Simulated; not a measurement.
# Ag3Sb: relaxation of cell and atoms

The calculation used an electronic-structure code, DFT, LDA, all-electron LAPW, scalar-relativistic.

Command: `dft run input.yaml --threads 1 --pin off --max-ram 3072MiB --backend cpu --events-out ev --progress --plain --runs-dir out` The run took 6.8 min on 1 thread of Intel(R) Xeon(R) 6975P-C (Granite Rapids), on a shared host.

```yaml
crystal:
  lattice:
    - [3.0293466174, 0.0, 0.0]
    - [0.0, 4.8834283264, 0.0]
    - [0.0, 0.0, 5.293757885]
  atoms:
    - { symbol: Ag, position: [0.5, 0.0, 0.5] }
    - { symbol: Ag, position: [0.0, 0.5, 0.35] }
    - { symbol: Ag, position: [0.5, 0.5, 0.83] }
    - { symbol: Sb, position: [0.0, 0.0, 0.0] }
kpoints:
  mp_grid: { grid: [11, 7, 7] }
scf:
  occupations: { method: fermi_dirac, width: 0.05 }
hamiltonian:
  xc: lda
  pseudopotentials: { kind: all_electron, lapw: { basis_error: 0.001 } }
output:
  forces: true
  stress: true
relax:
  f_tol: 0.005
  max_steps: 80
  cell: {}
```

No spin–orbit coupling, which matters for the heavy atoms here.

The cell comes from COD entry 1011092, which wasn't checked; take it as a given geometry. It is an old determination, and later ones may differ. The listed cell was then made from it by scaling, straining or moving an atom.

Each frame lists the cell vectors (Å), then Cartesian positions (Å) and forces (eV/Å). Free energies count from the first step, -609791.2713 eV.

The walk took 7 evaluations in all; steps that aren't listed are left out.

Step 1: E = 0.0 meV, P = -6.44 GPa

```
cell 3.0293 0.0000 0.0000 0.0000 4.8834 0.0000 0.0000 0.0000 5.2938
Ag    1.5147    0.0000    2.6469     0.000   0.000  -0.055
Ag    0.0000    2.4417    1.8528     0.000   0.000   0.074
Ag    1.5147    2.4417    4.3938     0.000   0.000  -0.206
Sb    0.0000    0.0000    0.0000     0.000   0.000   0.187
```

Step 2: E = -157.2 meV, P = 3.89 GPa

```
cell 3.0015 0.0000 0.0000 0.0000 4.6449 0.0000 0.0000 0.0000 5.0547
Ag    1.5008    0.0000    2.5220     0.000   0.000   0.080
Ag    0.0000    2.3225    1.7646     0.000   0.000  -0.070
Ag    1.5008    2.3225    4.1701     0.000   0.000   0.013
Sb    0.0000    0.0000    0.0352     0.000   0.000  -0.023
```

Step 3:

```
cell 3.0926 0.0000 0.0000 0.0000 4.6558 0.0000 0.0000 0.0000 5.0654
Ag    1.5463    0.0000    2.5238
Ag    0.0000    2.3279    1.7763
Ag    1.5463    2.3279    4.1836
Sb    0.0000    0.0000    0.0262
```

Step 4: E = -201.2 meV, P = 0.09 GPa

```
cell 3.1110 0.0000 0.0000 0.0000 4.6361 0.0000 0.0000 0.0000 5.0448
Ag    1.5555    0.0000    2.5143     0.000   0.000   0.019
Ag    0.0000    2.3181    1.7684     0.000   0.000  -0.016
Ag    1.5555    2.3181    4.1669     0.000   0.000   0.016
Sb    0.0000    0.0000    0.0256     0.000   0.000  -0.019
```

(1) Give the energy and forces of step 3.

(2) How does the relaxation end?

## Answers

(1) E = -199.5 meV, P = -0.21 GPa
```
Ag    1.5463    0.0000    2.5238     0.000   0.000   0.031
Ag    0.0000    2.3279    1.7763     0.000   0.000  -0.024
Ag    1.5463    2.3279    4.1836     0.000   0.000  -0.003
Sb    0.0000    0.0000    0.0262     0.000   0.000  -0.004
```

(2) It converges, with a = 3.122 Å, b = 4.631 Å, c = 5.037 Å, α = 90.00°, β = 90.00°, γ = 90.00° (conventional cell, space group Pmm2). The last solve (on a basis chosen afresh for the final cell, so its energy is not quite comparable) gives E = -201.6 meV, P = 0.00 GPa:
```
cell 3.1220 0.0000 0.0000 0.0000 4.6308 0.0000 0.0000 0.0000 5.0368
Ag    1.5610    0.0000    2.5110     0.000   0.000   0.002
Ag    0.0000    2.3154    1.7643     0.000   0.000   0.003
Ag    1.5610    2.3154    4.1660     0.000   0.000  -0.002
Sb    0.0000    0.0000    0.0205     0.000   0.000  -0.003
```
